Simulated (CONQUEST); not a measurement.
BAs under changes of volume

One of the cells (13.626 Å³/atom); the others are scaled copies at fixed shape and fractional positions:

```
As B
1.0
     3.37785    0.00000    0.00000
     0.00000    3.37785    0.00000
     0.00000    0.00000    4.77700
As B
2 2
Direct
  0.00000 0.50000 0.25000
  0.50000 0.00000 0.75000
  0.00000 0.00000 0.00000
  0.50000 0.50000 0.50000
```

```yaml
Program: CONQUEST 1.3
Functional: PBE
Potentials_or_basis: PseudoDojo NC PBE, SZ, grid of 32 × 32 × 48 points
k_mesh: 8 × 8 × 6
Occupations: fermi-dirac, width 0.05 eV
Spin: no spin polarisation
```

| volume (Å³/atom) | energy over the lowest point (meV/atom) | pressure (GPa) | gap on the mesh (eV) |
| --- | --- | --- | --- |
| 12.809 | 131.52 | 24.2 | 3.11 |
| 13.081 | 94.05 | 19.8 | 3.08 |
| 13.354 | 63.71 | 15.8 | 3.06 |
| 13.626 | 39.91 | 12.3 | 3.04 |
| 13.899 | ? | ? | ? |
| 14.171 | 8.34 | 6.2 | 2.99 |
| 14.444 | 0.00 | 3.6 | 2.97 |

Q: What does the run at 13.899 Å³/atom give?

A: Energy over the lowest point 21.58 meV/atom; pressure 9.3 GPa; gap on the mesh 3.02 eV.

Worked out: A Birch-Murnaghan fit of order 3 (a polynomial in V^(-2/3)) to the other rows has no minimum within the range. It gives 21.52 meV/atom at 13.899 Å³/atom, against the run's 21.58, and -dE/dV = 9.2 GPa, against 9.3. A straight line through the other rows of the gap, of slope -1.15 eV per unit of ln V, gives 3.01 eV, against the run's 3.02.

Energies are extrapolated to zero smearing.

Caveats: the atomic basis is small; the basis of atomic orbitals isn't converged, which shifts pressures, moduli and gaps; the run breaks the cell's symmetry a little.

A mesh can miss the band edges. Spin-orbit coupling on As is left out.

Cost: 7 timed runs behind this (PBE equation of state) took 17 to 18 s of wall time each (median 18 s), on one thread of AMD EPYC 7B13 (Zen 3). Launch command: `Conquest`. The hosts were shared with other jobs, which can slow a run.
